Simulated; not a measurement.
# InHg: the crystal squeezed far

The task here is to estimate one member of a computed series from the others.

Program: an electronic-structure code. Level of theory: DFT PBEsol, with the methods named in each step. These are calculated values, not measurements.

2 further runs of the same task are left out: 2 that didn't finish.

**Starting point**

It takes space group R-3m (No. 166, trigonal). The conventional cell has a = 3.652 Å, b = 3.652 Å, c = 13.328 Å, α = 90.00°, β = 90.00°, γ = 120.00°. In (site symmetry -3m) is surrounded by 6 Hg at 3.06 Å. Around Hg (site symmetry -3m) lie 6 In at 3.06 Å.

Structure file:

```cif
data_structure
_symmetry_space_group_name_H-M 'P 1'
_symmetry_Int_Tables_number 1
_cell_length_a 4.9175
_cell_length_b 4.9175
_cell_length_c 4.9175
_cell_angle_alpha 43.590
_cell_angle_beta 43.590
_cell_angle_gamma 43.590
_cell_volume 51.30
loop_
_atom_site_label
_atom_site_type_symbol
_atom_site_fract_x
_atom_site_fract_y
_atom_site_fract_z
_atom_site_occupancy
In1 In 0.50000 0.50000 0.50000 1
Hg1 Hg 0.00000 0.00000 0.00000 1
```

Whether this phase is the stable one at these pressures isn't tested.

Atoms are numbered in the order of the input: In1, Hg2.

The first run:

input.yaml reads:

```yaml
crystal:
  lattice:
    - [1.8257935253, 1.0541223833, 4.4425969512]
    - [-1.8257935253, 1.0541223833, 4.4425969512]
    - [0.0, -2.1082447666, 4.4425969512]
  atoms:
    - { symbol: In, position: [0.5, 0.5, 0.5] }
    - { symbol: Hg, position: [0.0, 0.0, 0.0] }
kpoints:
  mp_grid: { grid: [12, 12, 12] }
  band_path:
    path:
      - [0.0, 0.0, 0.0]
      - [0.5, 0.5, 0.5]
      - [0.7958000132, 0.2041999868, 0.5]
      - [0.5, -0.2041999868, 0.2041999868]
      - [0.5, 0.0, 0.0]
      - [0.0, 0.0, 0.0]
      - [0.3520999934, -0.3520999934, 0.0]
      - [0.6479000066, 0.0, 0.3520999934]
      - [0.5, 0.0, 0.5]
    npoints: 14
scf:
  occupations: { method: fermi_dirac, width: 0.05 }
hamiltonian:
  xc: pbesol
  pseudopotentials: { kind: all_electron, lapw: { basis_error: 0.001 } }
output:
  forces: true
  stress: true
  eigenvalues: true
  populations: true
```

The run is started by

```
$ dft run input.yaml --threads 1 --pin off --max-ram 2048MiB --backend cpu --events-out ev --progress --plain --runs-dir out
```

Among the steps run: The reference volume, LAPW; Volume scaled by 1, crystal datasets; Volume scaled by 0.9, LAPW; Volume scaled by 0.8, LAPW; Volume scaled by 0.75, LAPW; Volume scaled by 0.75, crystal datasets.

One of the session's tables, all rows but one given; the rest of the session is left out.

```
          method  volume over the first  volume (Å³/atom)  pressure (GPa)
            LAPW                      1            25.651           -1.59
            LAPW                    0.9            23.086            3.23
            LAPW                    0.8            20.521           13.43
            LAPW                   0.75            19.238           22.47
             PAW                      1            25.651           -1.60
             PAW                    0.9            23.086            3.22
             PAW                    0.8            20.521           13.43
             PAW                   0.75            19.238           22.46
crystal datasets                      1            25.651           -1.59
crystal datasets                   0.75                 ?               ?
```

Q: Estimate the row for crystal datasets, 0.75 from the others.

The run gave: volume (Å³/atom): 19.238; pressure (GPa): 22.48.

To keep in mind: Rows by PAW come from runs of the same series that aren't printed here. Warnings in the runs' records: gradients without spin orbit, crystal datasets made.

Cost: 10 timed runs behind this (inputs of 2 atoms) took 9.3 to 78 s of wall time each (median 25 s), on one thread of Arm Neoverse V2. The hosts were shared with other jobs. The program was a development build.
